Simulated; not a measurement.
LaCuSeO, relaxation

Run with:

```bash
dft run input.yaml --threads 2 --pin off --max-ram 3584MiB --backend cpu --events-out ev --progress --plain --runs-dir out
```

Input:

```yaml
crystal:
  lattice:
    - [4.129302, 0.0, 0.0]
    - [0.0, 4.129302, 0.0]
    - [0.0, 0.0, 8.932004]
  atoms:
    - { symbol: Cu, position: [0.25, 0.75, 0.5] }
    - { symbol: Cu, position: [0.75, 0.25, 0.5] }
    - { symbol: La, position: [0.25, 0.25, 0.1398] }
    - { symbol: La, position: [0.75, 0.75, 0.8602] }
    - { symbol: Se, position: [0.25, 0.25, 0.6698] }
    - { symbol: Se, position: [0.75, 0.75, 0.3302] }
    - { symbol: O, position: [0.25, 0.75, 0.0] }
    - { symbol: O, position: [0.75, 0.25, 0.0] }
  symmetry: { tolerance: 0.0003 }
kpoints:
  mp_grid: { grid: [6, 6, 4], shift: [0, 0, 0] }
magnetization:
  spin_polarized: false
scf:
  occupations: { method: fermi_dirac }
  lower_state_search: "off"
hamiltonian:
  pseudopotentials: { kind: paw }
  xc: pbesol
basis:
  ecutwfc: 420
  fft_grid_basis: typed
relax:
  max_steps: 80
output:
  forces: true
  stress: true
  eigenvalues: true
  bader: true
  populations: true
  elf: true
  write_potential: true
  volumetric_format: npy
  dos:
    e_range: [-12, 8]
    de: 0.05
    projected: { site_lists: { Cu: [Cu], La: [La], O: [O], Se: [Se] } }
  write_density: true
checkpoint:
  read: saved_state
```

Origin of the cell: a database entry, scaled a little.

The smearing width isn't typed, so it takes its default of 0.1 eV.

The saved state is a converged single point of the same cell.

Steps:

| step | ΔF (meV/atom) | max force component (eV/Å) | SCF iterations | step was |
| --- | --- | --- | --- | --- |
| 1 | 0.0 | 0.653 | 8 | accepted |
| 2 | 17.8 | 1.763 | 7 | rejected |
| 3 | -5.5 | 0.085 | 8 | accepted |
| 4 | -5.6 | 0.004 | 6 | accepted |
| 5 | -5.6 | 0.004 | 2 | accepted |

The starting structure.

Space group P4/nmm (No. 129); the run's cell has a = 4.129 Å, b = 4.129 Å, c = 8.932 Å, α = 90.00°, β = 90.00°, γ = 90.00°. Shortest distances: La–O 2.41 Å, Cu–Se 2.56 Å, Cu–Cu 2.92 Å, O–O 2.92 Å, La–Se 3.38 Å.

After:

Space group P4/nmm (No. 129); the run's cell has a = 4.129 Å, b = 4.129 Å, c = 8.932 Å, α = 90.00°, β = 90.00°, γ = 90.00°. Shortest distances: La–O 2.39 Å, Cu–Se 2.53 Å, Cu–Cu 2.92 Å, O–O 2.92 Å, La–Se 3.42 Å.

```
CELL_PARAMETERS angstrom
4.12930 0.00000 0.00000
0.00000 4.12930 0.00000
0.00000 0.00000 8.93200
ATOMIC_POSITIONS crystal
Cu 0.25000 0.75000 0.50000
Cu 0.75000 0.25000 0.50000
La 0.25000 0.25000 0.13578
La 0.75000 0.75000 0.86422
Se 0.25000 0.25000 0.66407
Se 0.75000 0.75000 0.33593
O 0.25000 0.75000 0.00000
O 0.75000 0.25000 0.00000
```

```yaml
Free_energy_lowered_by: 5.6 meV/atom
Final_pressure: -6.32 GPa
Relaxation_steps_listed: 5
Gap_on_the_mesh: 1.20 eV
```

Caveats: no spin-orbit coupling, though heavy elements are present; the SCF threshold is looser than advised for a stress; the relaxation held the start's symmetry, so the end may be a saddle point.

Time: 2.6 min on 2 threads of Arm Neoverse N1 (shared host), peak memory 0.7 GiB, from a saved density.
